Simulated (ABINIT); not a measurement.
# MoPt (P-6m2) in ABINIT: notebook

The runs below take MoPt through single point, with PBEsol.

Everything below comes from runs of ABINIT 10.8.3 (patched build). Logs are shortened: lines on timing, memory, paths and dates and some standing lists are left out, and cuts for length are marked. The log counts tension as positive stress, the text compression.

## 1. The cell of the first run

Symmetry: P-6m2, No. 187, hexagonal system. The conventional cell has a = 2.821 Å, b = 2.821 Å, c = 4.527 Å, α = 90.00°, β = 90.00°, γ = 120.00°. Pt (site symmetry -6m2) has 6 Mo at 2.79 Å and 6 Pt at 2.82 Å as nearest neighbours. Around Mo (site symmetry -6m2) lie 6 Pt at 2.79 Å and 6 Mo at 2.82 Å.

The cell comes from a database or a generator and needn't be the stable form of this composition.

## 2. Single point, PBEsol, 15.61 Å³/atom (uniaxial strain of 0 %)

run.abi reads:

```
# Pseudopotentials
pp_dirpath "./"
pseudos "Pt.GGA_PBE-JTH.xml, Mo.GGA_PBE-JTH.xml"

# Structure
acell 5.3318145023 5.3318145022 8.5549564621
rprim
     1.0000000000     0.0000000000     0.0000000000
    -0.5000000000     0.8660254038     0.0000000000
     0.0000000000     0.0000000000     1.0000000000
ntypat 2
znucl 78 42
natom 2
typat 1 2
xred
     0.3333333333     0.6666666667     0.5000000000
     0.6666666667     0.3333333333     0.0000000000

# Plane-wave basis
ecut 435.382180 eV
pawecutdg 32.0
pawxcdev 0

# k points
kptopt 1
ngkpt 11 11 6
nshiftk 1
shiftk 0.0 0.0 0.0

# Exchange and correlation
ixc -116133

# Bands and occupations
nband 16
occopt 3
tsmear 0.05 eV

# SCF cycle
nstep 100
tolvrs 1.0e-9

# Output
iomode 3
prtwf 0
prtden 0
prteig 0
prtebands 0
enunit 2
```

Potentials or basis: JTH PAW PBE v2.0.

The run is started by

```
$ abinit run.abi > log 2>&1
```

run.abo:

```text
.Version 10.8.3 of ABINIT
 Symmetries : space group P-6 m 2 (#187); Bravais hP (primitive hexag.)
================================================================================
 Values of the parameters that define the memory need of the present run
     intxc =       0    ionmov =       0      iscf =      17    lmnmax =      18
     lnmax =       6     mgfft =      32  mpssoang =       3    mqgrid =    3001
     natom =       2  nloc_mem =       2    nspden =       1   nspinor =       1
    nsppol =       1      nsym =      12    n1xccc =       1    ntypat =       2
    occopt =       3   xclevel =       2
       mpw =         656          nfft =       12800          nkpt =          64
 PAW method is used; the additional fine FFT grid is defined by:
   mgfftf=        45    nfftf =     40500
================================================================================
================================================================================

--------------------------------------------------------------------------------
------------- Echo of variables that govern the present computation ------------
--------------------------------------------------------------------------------
 -outvars: echo values of preprocessed input variables --------
            acell      5.3318145023E+00  5.3318145022E+00  8.5549564621E+00 Bohr
              amu      1.95080000E+02  9.59400000E+01
             ecut      1.60000000E+01 Hartree
           enunit           2
                       outvar_i_n : Printing only first  50 k-points.
              ixc     -116133
                       outvar_i_n : Printing only first  50 k-points.
         kptrlatt       11    0    0      0   11    0      0    0    6
          kptrlen      5.13297388E+01
            natom           2
            nband          16
            ngfft          20      20      32
          ngfftdg          30      30      45
             nkpt          64
            nstep         100
             nsym          12
           ntypat           2
                       prtocc : prtvol=0, do not print more k-points.
           occopt           3
        pawecutdg      3.20000000E+01 Hartree
         pawxcdev           0
           prtden           0
        prtebands           0
           prteig           0
            prtwf           0
            rprim      1.0000000000E+00  0.0000000000E+00  0.0000000000E+00
                      -5.0000000000E-01  8.6602540380E-01  0.0000000000E+00
                       0.0000000000E+00  0.0000000000E+00  1.0000000000E+00
          spgroup         187
           tolvrs      1.00000000E-09
           tsmear      1.83746611E-03 Hartree
            typat      1  2
           useylm           1
                       outvars : Printing only first  50 k-points.
           xangst     -1.2343451967E-10  1.6289791923E+00  2.2635439985E+00
                       1.4107373626E+00  8.1448959621E-01  0.0000000000E+00
            xcart     -2.3325743666E-10  3.0783245383E+00  4.2774782310E+00
                       2.6659072509E+00  1.5391622692E+00  0.0000000000E+00
             xred      3.3333333330E-01  6.6666666670E-01  5.0000000000E-01
                       6.6666666663E-01  3.3333333337E-01  0.0000000000E+00
            znucl       78.00000   42.00000

================================================================================

 chkinp: Checking input parameters for consistency.

================================================================================
== DATASET  1 ==================================================================

--- !DatasetInfo
iteration_state: {dtset: 1, }
dimensions: {natom: 2, nkpt: 64, mband: 16, nsppol: 1, nspinor: 1, nspden: 1, mpw: 656, }
cutoff_energies: {ecut:  16.0, pawecutdg:  32.0, }
electrons: {nelect:   2.40000000E+01, charge:   0.00000000E+00, occopt:   3.00000000E+00, tsmear:   1.83746611E-03, }
meta: {optdriver: 0, ionmov: 0, optcell: 0, iscf: 17, paral_kgb: 0, }
...

 Real(R)+Recip(G) space primitive vectors, cartesian coordinates (Bohr,Bohr^-1):
 R(1)=  5.3318145  0.0000000  0.0000000  G(1)=  0.1875534  0.1082840  0.0000000
 R(2)= -2.6659073  4.6174868  0.0000000  G(2)=  0.0000000  0.2165680  0.0000000
 R(3)=  0.0000000  0.0000000  8.5549565  G(3)=  0.0000000  0.0000000  0.1168913
 Unit cell volume ucvol=  2.1061946E+02 bohr^3
 Angles (23,13,12)=  9.00000000E+01  9.00000000E+01  1.20000000E+02 degrees

 Coarse grid specifications (used for wave-functions):

 getcut: wavevector=  0.0000  0.0000  0.0000  ngfft=  20  20  32
         ecut(hartree)=     16.000   => boxcut(ratio)=   2.07734

 Fine grid specifications (used for densities):

 getcut: wavevector=  0.0000  0.0000  0.0000  ngfft=  30  30  45
         ecut(hartree)=     32.000   => boxcut(ratio)=   2.01974

--- Pseudopotential description ------------------------------------------------
- pspini: atom type   1  psp file is ./Pt.GGA_PBE-JTH.xml
 Pseudopotential format is: paw10
 basis_size (lnmax)=  6 (lmn_size= 18), orbitals=   0   0   1   1   2   2
 Spheres core radius: rc_sph= 2.51621648
 Shapefunction is SIN type: shapef(r)=[sin(pi*r/rshp)/(pi*r/rshp)]**2
 Radius for shape functions =  2.25451594
 Compensation charge density is not taken into account in XC energy/potential

- pspini: atom type   2  psp file is ./Mo.GGA_PBE-JTH.xml
 Pseudopotential format is: paw10
 basis_size (lnmax)=  6 (lmn_size= 18), orbitals=   0   0   1   1   2   2
 Spheres core radius: rc_sph= 2.20740211
 Shapefunction is SIN type: shapef(r)=[sin(pi*r/rshp)/(pi*r/rshp)]**2
 Radius for shape functions =  1.91008465
 Compensation charge density is not taken into account in XC energy/potential

   1.43039581E+03                                ecore*ucvol(ha*bohr**3)
--------------------------------------------------------------------------------

================================================================================

--- !BeginCycle
iteration_state: {dtset: 1, }
solver: {iscf: 17, nstep: 100, nline: 4, wfoptalg: 10, }
tolerances: {tolvrs: 1.00E-09, }
...

     iter   Etot(hartree)      deltaE(h)  residm     nres2
 ETOT  1  -95.579422045232    -9.558E+01 1.269E+00 1.738E+01
 ETOT  2  -96.078620719855    -4.992E-01 4.743E-02 2.790E+01
 ETOT  3  -95.903925393954     1.747E-01 3.387E-02 1.222E+00
 ETOT  4  -95.921045991119    -1.712E-02 7.083E-03 3.341E-01
 ETOT  5  -95.922565970245    -1.520E-03 4.112E-03 1.584E-01
 ETOT  6  -95.922635051351    -6.908E-05 2.281E-03 3.774E-02
 ETOT  7  -95.922770584779    -1.355E-04 9.927E-04 8.588E-03
 ETOT  8  -95.922767072684     3.512E-06 4.314E-04 1.103E-03
 ETOT  9  -95.922768920113    -1.847E-06 2.178E-04 5.364E-04
 ETOT 10  -95.922767453001     1.467E-06 1.393E-04 1.082E-04
 ETOT 11  -95.922767541228    -8.823E-08 6.580E-05 4.720E-05
 ETOT 12  -95.922767410473     1.308E-07 5.388E-05 4.378E-06
 ETOT 13  -95.922767446467    -3.599E-08 3.732E-05 6.178E-08
 ETOT 14  -95.922767447871    -1.403E-09 3.689E-05 1.859E-08
 ETOT 15  -95.922767447890    -1.957E-11 2.523E-05 9.787E-10

 At SCF step   15       nres2   =  9.79E-10 < tolvrs=  1.00E-09 =>converged.

 Cartesian components of stress tensor (hartree/bohr^3)
  sigma(1 1)=  3.49469099E-04  sigma(3 2)=  0.00000000E+00
  sigma(2 2)=  3.49469099E-04  sigma(3 1)=  0.00000000E+00
  sigma(3 3)=  3.28647366E-04  sigma(2 1)= -3.52943526E-13

--- !ResultsGS
iteration_state: {dtset: 1, }
comment   : Summary of ground state results
lattice_vectors:
- [  5.3318145,   0.0000000,   0.0000000, ]
- [ -2.6659073,   4.6174868,   0.0000000, ]
- [  0.0000000,   0.0000000,   8.5549565, ]
lattice_lengths: [   5.33181,    5.33181,    8.55496, ]
lattice_angles: [ 90.000,  90.000, 120.000, ] # degrees, (23, 13, 12)
lattice_volume:   2.1061946E+02
convergence: {deltae: -1.957E-11, res2:  9.787E-10, residm:  2.523E-05, diffor: null, }
etotal    :  -9.59227674E+01
entropy   :   0.00000000E+00
fermie    :   4.15440137E-01
cartesian_stress_tensor: # hartree/bohr^3
- [  3.49469099E-04,  -3.52943526E-13,   0.00000000E+00, ]
- [ -3.52943526E-13,   3.49469099E-04,   0.00000000E+00, ]
- [  0.00000000E+00,   0.00000000E+00,   3.28647366E-04, ]
pressure_GPa:  -1.0078E+01
xred      :
- [  3.3333E-01,   6.6667E-01,   5.0000E-01, Pt]
- [  6.6667E-01,   3.3333E-01,   0.0000E+00, Mo]
cartesian_forces: # hartree/bohr
- [ -5.05014798E-29,   5.83140859E-29,  -0.00000000E+00, ]
- [  5.05014798E-29,  -5.83140859E-29,  -0.00000000E+00, ]
force_length_stats: {min:   7.71422846E-29, max:   7.71422846E-29, mean:   7.71422846E-29, }
...

 Integrated electronic density in atomic spheres:
 ------------------------------------------------
 Atom  Sphere_radius  Integrated_density
    1        2.51622          8.68652778
    2        2.20740         11.23686952

================================================================================

 ----iterations are completed or convergence reached----

 Mean square residual over all n,k,spin=   47.171E-09; max=  25.227E-06
 reduced coordinates (array xred) for    2 atoms
       0.333333333300      0.666666666700      0.500000000000
       0.666666666633      0.333333333367      0.000000000000
 rms dE/dt=  6.3148E-28; max dE/dt=  1.3463E-27; dE/dt below (all hartree)
    1       0.000000000000      0.000000000000      0.000000000000
    2      -0.000000000000      0.000000000000      0.000000000000

 cartesian coordinates (angstrom) at end:
    1     -0.00000000012343     1.62897919233920     2.26354399846972
    2      1.41073736260033     0.81448959621033     0.00000000000000

 cartesian forces (hartree/bohr) at end:
    1     -0.00000000000000     0.00000000000000    -0.00000000000000
    2      0.00000000000000    -0.00000000000000    -0.00000000000000
 frms,max,avg= 4.4538119E-29 5.8314086E-29   0.000E+00  0.000E+00  0.000E+00 h/b

 cartesian forces (eV/Angstrom) at end:
    1     -0.00000000000000     0.00000000000000    -0.00000000000000
    2      0.00000000000000    -0.00000000000000    -0.00000000000000
 frms,max,avg= 2.2902422E-27 2.9986309E-27   0.000E+00  0.000E+00  0.000E+00 e/A
 length scales=  5.331814502300  5.331814502200  8.554956462100 bohr
              =  2.821474725465  2.821474725412  4.527087996939 angstroms
 Fermi (or HOMO) energy (hartree) =   0.41544   Average Vxc (hartree)=  -0.46228
 Eigenvalues (hartree) for nkpt=  64  k points:
 kpt#   1, nband= 16, wtk=  0.00138, kpt=  0.0000  0.0000  0.0000 (reduced coord)
  -1.83001   -0.88185   -0.85517   -0.85517    0.07442    0.18201    0.27807    0.27807
   0.32488    0.32837    0.32837    0.38998    0.38998    0.42474    0.49261    0.49261
      occupation numbers for kpt#   1
   2.00000    2.00000    2.00000    2.00000    2.00000    2.00000    2.00000    2.00000
   2.00000    2.00000    2.00000    2.00000    2.00000    0.01262    0.00000    0.00000
 prteigrs : prtvol=0 or 1, do not print more k-points.

 Fermi (or HOMO) energy (eV) =  11.30470   Average Vxc (eV)= -12.57924
 Eigenvalues (   eV  ) for nkpt=  64  k points:
 kpt#   1, nband= 16, wtk=  0.00138, kpt=  0.0000  0.0000  0.0000 (reduced coord)
 -49.79724  -23.99643  -23.27026  -23.27026    2.02519    4.95262    7.56662    7.56662
   8.84047    8.93545    8.93545   10.61188   10.61188   11.55766   13.40456   13.40456
 prteigrs : prtvol=0 or 1, do not print more k-points.

--- !EnergyTerms
iteration_state     : {dtset: 1, }
comment             : Components of total free energy in Hartree
kinetic             :  1.74732187224402E+01
hartree             :  1.34746342347334E+01
xc                  : -6.71169206945533E+00
Ewald energy        : -8.90301134595174E+01
psp_core            :  6.79137528151691E+00
local_psp           : -4.90236428975258E+01
PAW spherical_terms :  1.11038608516895E+01
internal            : -9.59223593361186E+01
'-kT*entropy'       : -4.03912873018540E-04
total_energy        : -9.59227632489916E+01
total_energy_eV     : -2.61019136055010E+03
...

--- !EnergyTermsDC
iteration_state     : {dtset: 1, }
comment             : '"Double-counting" decomposition of free energy'
band_energy         : -4.36674052311287E+00
Ewald energy        : -8.90301134595174E+01
psp_core            :  6.79137528151691E+00
xc_dc               : -1.18239226196076E+01
PAW spherical_terms :  2.50703778570388E+00
internal            : -9.59223635350171E+01
'-kT*entropy'       : -4.03912873018540E-04
total_energy_dc     : -9.59227674478901E+01
total_energy_dc_eV  : -2.61019147480795E+03
...

--- !EnergyTermsWithPAWCore
iteration_state     : {dtset: 1, }
comment             : 'Components of total free energy, including PAW core contributions'
Total energy        : -2.24555588055126E+04
Total energy DC     : -2.24555588097115E+04
Total energy (eV)   : -6.11046884026144E+05
Total energy DC (eV): -6.11046884140402E+05
...

 Cartesian components of stress tensor (hartree/bohr^3)
  sigma(1 1)=  3.49469099E-04  sigma(3 2)=  0.00000000E+00
  sigma(2 2)=  3.49469099E-04  sigma(3 1)=  0.00000000E+00
  sigma(3 3)=  3.28647366E-04  sigma(2 1)= -3.52943526E-13

-Cartesian components of stress tensor (GPa)         [Pressure= -1.0078E+01 GPa]
- sigma(1 1)=  1.02817359E+01  sigma(3 2)=  0.00000000E+00
- sigma(2 2)=  1.02817359E+01  sigma(3 1)=  0.00000000E+00
- sigma(3 3)=  9.66913933E+00  sigma(2 1)= -1.03839570E-08

== END DATASET(S) ==============================================================
================================================================================

 -outvars: echo values of variables after computation  --------
            acell      5.3318145023E+00  5.3318145022E+00  8.5549564621E+00 Bohr
           etotal     -9.5922767448E+01
            fcart     -5.0501479787E-29  5.8314085899E-29 -0.0000000000E+00
                       5.0501479787E-29 -5.8314085899E-29 -0.0000000000E+00
            rprim      1.0000000000E+00  0.0000000000E+00  0.0000000000E+00
                      -5.0000000000E-01  8.6602540380E-01  0.0000000000E+00
                       0.0000000000E+00  0.0000000000E+00  1.0000000000E+00
           strten      3.4946909938E-04  3.4946909943E-04  3.2864736574E-04
                       0.0000000000E+00  0.0000000000E+00 -3.5294352590E-13
           xangst     -1.2343451967E-10  1.6289791923E+00  2.2635439985E+00
                       1.4107373626E+00  8.1448959621E-01  0.0000000000E+00
             xred      3.3333333330E-01  6.6666666670E-01  5.0000000000E-01
                       6.6666666663E-01  3.3333333337E-01  0.0000000000E+00
 Calculation completed.
```

It took 21 s on 1 thread of Intel Xeon 6975P-C (Granite Rapids), shared host; peak memory 0.11 GiB.

Results:

| Item | Value |
| --- | --- |
| Free energy | -2610.1915 eV |
| Pressure | -10.1 GPa |
| Band gap on the k mesh | none (metal or under the smearing width) |
| Valence electrons inside the program's atomic spheres | Pt 8.69; Mo 11.24 |

Caveat: the PAW data sets were made with another functional, which shifts forces and pressure a little.

## 3. Single point, PBEsol, 15.29 Å³/atom (uniaxial strain of -2 %)

run.abi: that of step 2 with these lines changed.

```diff
@@ -5,3 +5,3 @@
 # Structure
-acell 5.3318145023 5.3318145022 8.5549564621
+acell 5.3318145023 5.3318145022 8.3838573328
 rprim
@@ -17,2 +17,5 @@
      0.6666666667     0.3333333333     0.0000000000
+chkprim 0
+chksymtnons 0
+tolsym 1.0e-6
```

Potentials or basis: JTH PAW PBE v2.0.

The run is started by

```
$ abinit run.abi > log 2>&1
```

It took 21 s on 1 thread of Intel Xeon 6975P-C (Granite Rapids), shared host; peak memory 0.11 GiB.

Results (log left out):

- Free energy: -2610.2093 eV
- Pressure: -4.4 GPa
- Band gap on the k mesh: none (metal or under the smearing width)
- Valence electrons inside the program's atomic spheres: Pt 8.70; Mo 11.25

Caveat: the PAW data sets were made with another functional, which shifts forces and pressure a little.
